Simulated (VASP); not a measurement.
# MgSe (F-43m) in VASP: a series of runs

The runs below take MgSe through single point, with PBE.

All numbers are computed with VASP 6.6.1; they aren't measurements. Logs are shortened: lines on timing, memory, paths and dates and some standing lists are left out, and cuts for length are marked.

## (1) The crystal as given

Symmetry: F-43m, No. 216, cubic system. Conventional cell: a = 5.938 Å, b = 5.938 Å, c = 5.938 Å, α = 90.00°, β = 90.00°, γ = 90.00°. Se (site symmetry -43m) is surrounded by 4 Mg at 2.57 Å. Around Mg (site symmetry -43m) lie 4 Se at 2.57 Å.

The cell comes from a database or a generator and needn't be the stable form of this composition.

## (2) Single point, PBE

File INCAR:

```
SYSTEM = MgSe
  PREC = Accurate
  ENCUT = 460
  EDIFF = 1E-6
  ISMEAR = 0
  SIGMA = 0.05
  LREAL = .False.
  LASPH = .True.
  NELM = 100
  ALGO = Normal
  ISIF = 2
  LWAVE = .False.
  LCHARG = .False.
  GGA = PE
  ADDGRID = .False.
```

File KPOINTS:

```
Automatic mesh
0
Gamma
  3 3 3
  0 0 0
```

File POSCAR:

```
MgSe
1.0
    0.0000000000      2.9689276942      2.9689276942
    2.9689276942      0.0000000000      2.9689276942
    2.9689276942      2.9689276942      0.0000000000
Se Mg
1 1
Direct
    0.7500000000      0.7500000000      0.7500000000
    0.0000000000      0.0000000000      0.0000000000
```

Potentials or basis: VASP PAW PBE potentials, release 64 (Se, Mg).

Started as:

```bash
$ cat potpaw_PBE.64/Se/POTCAR potpaw_PBE.64/Mg/POTCAR > POTCAR
$ mpirun -np 1 vasp_std > vasp.out
```

OUTCAR:

```text
SYSTEM = MgSe
   PREC = Accurate
   ENCUT = 460
   EDIFF = 1E-6
   ISMEAR = 0
   LREAL = .False.
   LASPH = .True.
   NELM = 100
   ISIF = 2
   GGA = PE

 Found      4 irreducible k-points:

 Following reciprocal coordinates:
            Coordinates               Weight
  0.000000  0.000000  0.000000      1.000000
  0.333333  0.000000  0.000000      8.000000
  0.333333  0.333333  0.000000      6.000000
 -0.333333  0.333333  0.000000     12.000000
   k-points           NKPTS =      4   k-points in BZ     NKDIM =      4   number of bands    NBANDS=      8
   number of dos      NEDOS =    301   number of ions     NIONS =      2
   total plane-waves  NPLWV =  27000
   dimension x,y,z NGX =    30 NGY =   30 NGZ =   30
   dimension x,y,z NGXF=    60 NGYF=   60 NGZF=   60
   ions per type =               1   1
   NGX,Y,Z   is equivalent  to a cutoff of  11.88, 11.88, 11.88 a.u.
   NGXF,Y,Z  is equivalent  to a cutoff of  23.76, 23.76, 23.76 a.u.
 SYSTEM =  MgSe
   PREC   = accura    normal or accurate (medium, high low for compatibility)
   ISTART =      0    job   : 0-new  1-cont  2-samecut
   ICHARG =      2    charge: 1-file 2-atom 10-const
   ISPIN  =      1    spin polarized calculation?
   LNONCOLLINEAR =      F non collinear calculations
   LSORBIT =      F    spin-orbit coupling
   LASPH  =      T    aspherical Exc in radial PAW
   ENCUT  =  460.0 eV  33.81 Ry    5.81 a.u.   7.34  7.34  7.34*2*pi/ulx,y,z
   NELM   =    100;   NELMIN=  2; NELMDL= -5     # of ELM steps
   EDIFF  = 0.1E-05   stopping-criterion for ELM
   LREAL  =      F    real-space projection
   EDIFFG = 0.1E-04   stopping-criterion for IOM
   NSW    =      0    number of steps for IOM
   IBRION =     -1    ionic relax: 0-MD 1-quasi-New 2-CG
   NFREE  =      0    steps in history (QN), initial steepest desc. (CG)
   ISIF   =      2    stress and relaxation
   ISYM   =      2    0-nonsym 1-usesym 2-fastsym
   POTIM  = 0.5000    time-step for ionic-motion
   TEBEG  =    0.0;   TEEND  =   0.0 temperature during run
   PSTRESS=    0.0 pullay stress
   NELECT =       8.0000    total number of electrons
   NUPDOWN=      -1.0000    fix difference up-down
   EMIN   =  10.00;   EMAX   =-10.00  energy-range for DOS
   EFERMI =   0.00;   METHOD = LEGACY
   ISMEAR =     0;   SIGMA  =   0.05  broadening in eV -4-tet -1-fermi 0-gaus
   EFERMI_NEDOS =   21; number of points for ismear=-14 and -15
   IALGO  =     38    algorithm
   IMIX   =      4    mixing-type and parameters
     AMIX     =   0.40;   BMIX     =  1.00
     AMIX_MAG =   1.60;   BMIX_MAG =  1.00
  volume/ion in A,a.u.               =      26.17       176.60
  Fermi-wavevector in a.u.,A,eV,Ry     =   0.875310  1.654096 10.424342  0.766168
  Thomas-Fermi vector in A             =   1.994963
   LORBIT       =      0    0 simple, 1 ext, 2 COOP (PROOUT), +10 PAW based schemes
   GGA     = PE    functional components
   LHFCALC =     F    Hartree Fock is set to
   AEXX    =    0.0000 exact exchange contribution
   IVDW    =     0    specifies the selected vdW correction
   LEPSILON=     F    determine dielectric tensor
   LRPA    =     F    only Hartree local field effects (RPA)
 non-spin polarized calculation
 Gauss-broadening in eV      SIGMA  =   0.05
  energy-cutoff  :      460.00
  volume of cell :       52.34
 maximum number of plane-waves:      1211
 NGX is ok and might be reduce to    30
   NGX = 15   NGY = 15   NGZ = 15

 number of electron       8.0000001 magnetization

 Free energy of the ion-electron system (eV)
  ---------------------------------------------------
  ext. energy  EPLUGINS =         0.00000000
  ---------------------------------------------------
  free energy    TOTEN  =        -7.39308483 eV

  energy without entropy =       -7.39308483  energy(sigma->0) =       -7.39308483

 E-fermi :   1.0394     XC(G=0):  -8.1705

 val. band max:        0.7592375197   @ k =   0.0000   0.0000   0.0000
 cond. band min:       3.3960242625   @ k =   0.0000   0.0000   0.0000
 fundamental gap:      2.6367867428
 Fermi energy:         1.0394162276

 k-point     1 :       0.0000    0.0000    0.0000
  band No.  band energies     occupation
      1     -10.8452      2.00000
      2       0.7592      2.00000
      3       0.7592      2.00000
      4       0.7592      2.00000
      5       3.3960      0.00000
      6       7.8431      0.00000
      7       7.8431      0.00000
      8       7.8431      0.00000

 k-point     2 :       0.3333    0.0000    0.0000
  band No.  band energies     occupation
      1     -10.4345      2.00000
      2      -1.8932      2.00000
      3       0.4724      2.00000
      4       0.4724      2.00000
      5       5.0276      0.00000
      6       7.9111      0.00000
      7       7.9111      0.00000
      8       8.4572      0.00000

 k-point     3 :       0.3333    0.3333    0.0000
  band No.  band energies     occupation
      1     -10.2994      2.00000
      2      -1.7158      2.00000
      3      -0.1267      2.00000
      4      -0.1267      2.00000
      5       4.8602      0.00000
      6       6.0004      0.00000
      7       9.4323      0.00000
      8      10.4193      0.00000

 k-point     4 :      -0.3333    0.3333    0.0000
  band No.  band energies     occupation
      1     -10.1348      2.00000
      2      -1.8304      2.00000
      3      -1.2993      2.00000
      4       0.0246      2.00000
      5       5.4409      0.00000
      6       7.6511      0.00000
      7       9.1659      0.00000
      8       9.5437      0.00000

------------------------ aborting loop because EDIFF is reached ----------------------------------------

  FORCE on cell =-STRESS in cart. coord.  units (eV):
  Direction    XX          YY          ZZ          XY          YZ          ZX
  --------------------------------------------------------------------------------------
  -------------------------------------------------------------------------------------
  Total        0.6116639      0.6116639      0.6116639      0.0000000      0.0000000      0.0000000
  in kB       18.7238248     18.7238248     18.7238248      0.0000000      0.0000000      0.0000000
  external PRESSURE =      18.7238248 kB  Pullay stress =       0.0000000 kB

 VOLUME and BASIS-vectors are now :
 -----------------------------------------------------------------------------
  energy-cutoff  :      460.00
  volume of cell :       52.34
      direct lattice vectors                 reciprocal lattice vectors
     0.000000000  2.968927694  2.968927694    -0.168410972  0.168410972  0.168410972
     2.968927694  0.000000000  2.968927694     0.168410972 -0.168410972  0.168410972
     2.968927694  2.968927694  0.000000000     0.168410972  0.168410972 -0.168410972

 POSITION                                       TOTAL-FORCE (eV/Angst)
 -----------------------------------------------------------------------------------
      4.45339      4.45339      4.45339        -0.000000     -0.000000     -0.000000
      0.00000      0.00000      0.00000         0.000000      0.000000      0.000000
 -----------------------------------------------------------------------------------
    total drift:                                0.000001      0.000001      0.000001

  FREE ENERGIE OF THE ION-ELECTRON SYSTEM (eV)
  ---------------------------------------------------
  free  energy   TOTEN  =        -7.3930848318 eV

  energy  without entropy=       -7.3930848318  energy(sigma->0) =       -7.39308483
```

It took 2.8 s on 1 thread of Intel Xeon 6975P-C (Granite Rapids), shared host; peak memory 0.16 GiB.

The run converged, but some of its settings lie outside the range that counts as converged, so its numbers aren't taken as properties of the crystal.

What came out:

```
Free energy            : -7.3931 eV
Pressure               : 1.9 GPa
Band gap on the k mesh : 2.64 eV, direct
```

Caveat: the k mesh is coarse (spacing up to 0.61 Å⁻¹), so the values aren't converged.

## (3) Single point, PBE

INCAR is that of step 2.

KPOINTS is that of step 2.

File POSCAR:

```
MgSe
1.0
    0.0000000000      2.9689276942      2.9689276942
    2.9689276942      0.0000000000      2.9689276942
    2.9689276942      2.9689276942      0.0000000000
Se Mg
1 1
Direct
    0.7640400000      0.7256430000      0.7581020000
    0.0099630000     -0.0140250000     -0.0074410000
```

Potentials or basis: VASP PAW PBE potentials, release 64 (Se, Mg).

Started as:

```bash
$ cat potpaw_PBE.64/Se/POTCAR potpaw_PBE.64/Mg/POTCAR > POTCAR
$ mpirun -np 1 vasp_std > vasp.out
```

Run time: 4.1 s. Hardware: 1 thread of Intel Xeon 6975P-C (Granite Rapids), shared host; peak memory 0.16 GiB.

The run converged, but some of its settings lie outside the range that counts as converged, so its numbers aren't taken as properties of the crystal.

What came out:

| Quantity | Value |
| --- | --- |
| Free energy | -7.3832 eV |
| Pressure | 1.9 GPa |
| Largest force | 0.309 eV/Å |
| Band gap on the k mesh | 2.55 eV, direct |

Caveat: the k mesh is coarse (spacing up to 0.61 Å⁻¹), so the values aren't converged.

## (4) Single point, PBE

INCAR: that of step 3 with these lines changed.

```diff
@@ -2,3 +2,3 @@
   PREC = Accurate
-  ENCUT = 460
+  ENCUT = 520
   EDIFF = 1E-6
```

KPOINTS is that of step 3.

File POSCAR:

```
MgSe
1.0
    0.0000000000      2.9689276942      2.9689276942
    2.9689276942      0.0000000000      2.9689276942
    2.9689276942      2.9689276942      0.0000000000
Se Mg
1 1
Direct
    0.7500000000      0.7500000000      0.7500000000
    0.0000000000      0.0000000000      0.0000000000
```

Potentials or basis: VASP PAW PBE potentials, release 64 (Se, Mg).

Started as:

```bash
$ cat potpaw_PBE.64/Se/POTCAR potpaw_PBE.64/Mg/POTCAR > POTCAR
$ mpirun -np 1 vasp_std > vasp.out
```

OUTCAR:

```text
SYSTEM = MgSe
   PREC = Accurate
   ENCUT = 520
   EDIFF = 1E-6
   ISMEAR = 0
   LREAL = .False.
   LASPH = .True.
   NELM = 100
   ISIF = 2
   GGA = PE

 Found      4 irreducible k-points:

 Following reciprocal coordinates:
            Coordinates               Weight
  0.000000  0.000000  0.000000      1.000000
  0.333333  0.000000  0.000000      8.000000
  0.333333  0.333333  0.000000      6.000000
 -0.333333  0.333333  0.000000     12.000000
   k-points           NKPTS =      4   k-points in BZ     NKDIM =      4   number of bands    NBANDS=      8
   number of dos      NEDOS =    301   number of ions     NIONS =      2
   total plane-waves  NPLWV =  32768
   dimension x,y,z NGX =    32 NGY =   32 NGZ =   32
   dimension x,y,z NGXF=    64 NGYF=   64 NGZF=   64
   ions per type =               1   1
   NGX,Y,Z   is equivalent  to a cutoff of  12.67, 12.67, 12.67 a.u.
   NGXF,Y,Z  is equivalent  to a cutoff of  25.34, 25.34, 25.34 a.u.
 SYSTEM =  MgSe
   PREC   = accura    normal or accurate (medium, high low for compatibility)
   ISTART =      0    job   : 0-new  1-cont  2-samecut
   ICHARG =      2    charge: 1-file 2-atom 10-const
   ISPIN  =      1    spin polarized calculation?
   LNONCOLLINEAR =      F non collinear calculations
   LSORBIT =      F    spin-orbit coupling
   LASPH  =      T    aspherical Exc in radial PAW
   ENCUT  =  520.0 eV  38.22 Ry    6.18 a.u.   7.81  7.81  7.81*2*pi/ulx,y,z
   NELM   =    100;   NELMIN=  2; NELMDL= -5     # of ELM steps
   EDIFF  = 0.1E-05   stopping-criterion for ELM
   LREAL  =      F    real-space projection
   EDIFFG = 0.1E-04   stopping-criterion for IOM
   NSW    =      0    number of steps for IOM
   IBRION =     -1    ionic relax: 0-MD 1-quasi-New 2-CG
   NFREE  =      0    steps in history (QN), initial steepest desc. (CG)
   ISIF   =      2    stress and relaxation
   ISYM   =      2    0-nonsym 1-usesym 2-fastsym
   POTIM  = 0.5000    time-step for ionic-motion
   TEBEG  =    0.0;   TEEND  =   0.0 temperature during run
   PSTRESS=    0.0 pullay stress
   NELECT =       8.0000    total number of electrons
   NUPDOWN=      -1.0000    fix difference up-down
   EMIN   =  10.00;   EMAX   =-10.00  energy-range for DOS
   EFERMI =   0.00;   METHOD = LEGACY
   ISMEAR =     0;   SIGMA  =   0.05  broadening in eV -4-tet -1-fermi 0-gaus
   EFERMI_NEDOS =   21; number of points for ismear=-14 and -15
   IALGO  =     38    algorithm
   IMIX   =      4    mixing-type and parameters
     AMIX     =   0.40;   BMIX     =  1.00
     AMIX_MAG =   1.60;   BMIX_MAG =  1.00
  volume/ion in A,a.u.               =      26.17       176.60
  Fermi-wavevector in a.u.,A,eV,Ry     =   0.875310  1.654096 10.424342  0.766168
  Thomas-Fermi vector in A             =   1.994963
   LORBIT       =      0    0 simple, 1 ext, 2 COOP (PROOUT), +10 PAW based schemes
   GGA     = PE    functional components
   LHFCALC =     F    Hartree Fock is set to
   AEXX    =    0.0000 exact exchange contribution
   IVDW    =     0    specifies the selected vdW correction
   LEPSILON=     F    determine dielectric tensor
   LRPA    =     F    only Hartree local field effects (RPA)
 non-spin polarized calculation
 Gauss-broadening in eV      SIGMA  =   0.05
  energy-cutoff  :      520.00
  volume of cell :       52.34
 maximum number of plane-waves:      1420
   NGX = 15   NGY = 15   NGZ = 15

 number of electron       7.9999999 magnetization

 Free energy of the ion-electron system (eV)
  ---------------------------------------------------
  ext. energy  EPLUGINS =         0.00000000
  ---------------------------------------------------
  free energy    TOTEN  =        -7.39326130 eV

  energy without entropy =       -7.39326130  energy(sigma->0) =       -7.39326130

 E-fermi :   1.0393     XC(G=0):  -8.1705

 val. band max:        0.7591908846   @ k =   0.0000   0.0000   0.0000
 cond. band min:       3.3959517072   @ k =   0.0000   0.0000   0.0000
 fundamental gap:      2.6367608226
 Fermi energy:         1.0393376135

 k-point     1 :       0.0000    0.0000    0.0000
  band No.  band energies     occupation
      1     -10.8452      2.00000
      2       0.7592      2.00000
      3       0.7592      2.00000
      4       0.7592      2.00000
      5       3.3960      0.00000
      6       7.8430      0.00000
      7       7.8430      0.00000
      8       7.8430      0.00000

 k-point     2 :       0.3333    0.0000    0.0000
  band No.  band energies     occupation
      1     -10.4345      2.00000
      2      -1.8933      2.00000
      3       0.4723      2.00000
      4       0.4723      2.00000
      5       5.0275      0.00000
      6       7.9110      0.00000
      7       7.9110      0.00000
      8       8.4571      0.00000

 k-point     3 :       0.3333    0.3333    0.0000
  band No.  band energies     occupation
      1     -10.2995      2.00000
      2      -1.7159      2.00000
      3      -0.1267      2.00000
      4      -0.1267      2.00000
      5       4.8602      0.00000
      6       6.0003      0.00000
      7       9.4322      0.00000
      8      10.4192      0.00000

 k-point     4 :      -0.3333    0.3333    0.0000
  band No.  band energies     occupation
      1     -10.1348      2.00000
      2      -1.8305      2.00000
      3      -1.2994      2.00000
      4       0.0245      2.00000
      5       5.4409      0.00000
      6       7.6510      0.00000
      7       9.1657      0.00000
      8       9.5436      0.00000

------------------------ aborting loop because EDIFF is reached ----------------------------------------

  FORCE on cell =-STRESS in cart. coord.  units (eV):
  Direction    XX          YY          ZZ          XY          YZ          ZX
  --------------------------------------------------------------------------------------
  -------------------------------------------------------------------------------------
  Total        0.6142113      0.6142113      0.6142113      0.0000000      0.0000000     -0.0000000
  in kB       18.8018041     18.8018041     18.8018041      0.0000000      0.0000000     -0.0000000
  external PRESSURE =      18.8018041 kB  Pullay stress =       0.0000000 kB

 VOLUME and BASIS-vectors are now :
 -----------------------------------------------------------------------------
  energy-cutoff  :      520.00
  volume of cell :       52.34
      direct lattice vectors                 reciprocal lattice vectors
     0.000000000  2.968927694  2.968927694    -0.168410972  0.168410972  0.168410972
     2.968927694  0.000000000  2.968927694     0.168410972 -0.168410972  0.168410972
     2.968927694  2.968927694  0.000000000     0.168410972  0.168410972 -0.168410972

 POSITION                                       TOTAL-FORCE (eV/Angst)
 -----------------------------------------------------------------------------------
      4.45339      4.45339      4.45339         0.000000      0.000000     -0.000000
      0.00000      0.00000      0.00000        -0.000000     -0.000000      0.000000
 -----------------------------------------------------------------------------------
    total drift:                                0.000000      0.000000      0.000000

  FREE ENERGIE OF THE ION-ELECTRON SYSTEM (eV)
  ---------------------------------------------------
  free  energy   TOTEN  =        -7.3932612980 eV

  energy  without entropy=       -7.3932612980  energy(sigma->0) =       -7.39326130
```

OSZICAR:

```text
N       E                     dE             d eps       ncg     rms          rms(c)
DAV:   1     0.260534262926E+02    0.26053E+02   -0.32711E+03    64   0.755E+02
DAV:   2    -0.651030525379E+01   -0.32564E+02   -0.32240E+02    88   0.102E+02
DAV:   3    -0.777555268664E+01   -0.12652E+01   -0.12652E+01    64   0.269E+01
DAV:   4    -0.778324419866E+01   -0.76915E-02   -0.76915E-02   104   0.256E+00
DAV:   5    -0.778324599217E+01   -0.17935E-05   -0.17935E-05    64   0.408E-02    0.306E+00
DAV:   6    -0.742791689400E+01    0.35533E+00   -0.82660E-01    64   0.418E+00    0.190E+00
DAV:   7    -0.738651737113E+01    0.41400E-01   -0.31849E-01    72   0.278E+00    0.103E+00
DAV:   8    -0.739310617596E+01   -0.65888E-02   -0.14412E-02    72   0.883E-01    0.284E-01
DAV:   9    -0.739303178574E+01    0.74390E-04   -0.28842E-04    80   0.116E-01    0.180E-01
DAV:  10    -0.739325907674E+01   -0.22729E-03   -0.69537E-04    64   0.153E-01    0.414E-02
DAV:  11    -0.739325926134E+01   -0.18460E-06   -0.87844E-05    72   0.462E-02    0.270E-02
DAV:  12    -0.739326155265E+01   -0.22913E-05   -0.17886E-05    72   0.229E-02    0.844E-03
DAV:  13    -0.739326129803E+01    0.25463E-06   -0.67005E-07    40   0.491E-03
   1 F= -.73932613E+01 E0= -.73932613E+01  d E =-.728438E-16
```

Wall time 2.8 s (1 thread of Intel Xeon 6975P-C (Granite Rapids), shared host); peak memory 0.16 GiB.

These settings aren't checked as converged: the numbers below hold their error.

What came out:

| Item | Value |
| --- | --- |
| Free energy | -7.3933 eV |
| Pressure | 1.9 GPa |
| Band gap on the k mesh | 2.64 eV, direct |

Caveat: the k mesh is coarse (spacing up to 0.61 Å⁻¹), so the values aren't converged.

## (5) Single point, PBE

INCAR is that of step 4.

KPOINTS is that of step 4.

File POSCAR:

```
MgSe
1.0
    0.0000000000      2.9689276942      2.9689276942
    2.9689276942      0.0000000000      2.9689276942
    2.9689276942      2.9689276942      0.0000000000
Se Mg
1 1
Direct
    0.7640400000      0.7256430000      0.7581020000
    0.0099630000     -0.0140250000     -0.0074410000
```

Started as:

```bash
$ cat potpaw_PBE.64/Se/POTCAR potpaw_PBE.64/Mg/POTCAR > POTCAR
$ mpirun -np 1 vasp_std > vasp.out
```

It took 3.8 s on 1 thread of Intel Xeon 6975P-C (Granite Rapids), shared host; peak memory 0.17 GiB.

The run converged, but some of its settings lie outside the range that counts as converged, so its numbers aren't taken as properties of the crystal.

What came out:

```
Free energy            : -7.3834 eV
Pressure               : 2.0 GPa
Largest force          : 0.309 eV/Å
Band gap on the k mesh : 2.55 eV, direct
```

Caveat: the k mesh is coarse (spacing up to 0.61 Å⁻¹), so the values aren't converged.

## (6) The reference run

An earlier run on the cell as given: functional PBE; potentials or basis VASP PAW PBE potentials, release 64 (Se, Mg); cutoff 520 eV; k mesh 8 × 8 × 8; occupations fermi-dirac, width 0.05 eV; no spin polarisation.

- Pressure: 1.3 GPa
- Band gap on the k mesh: 2.66 eV, direct
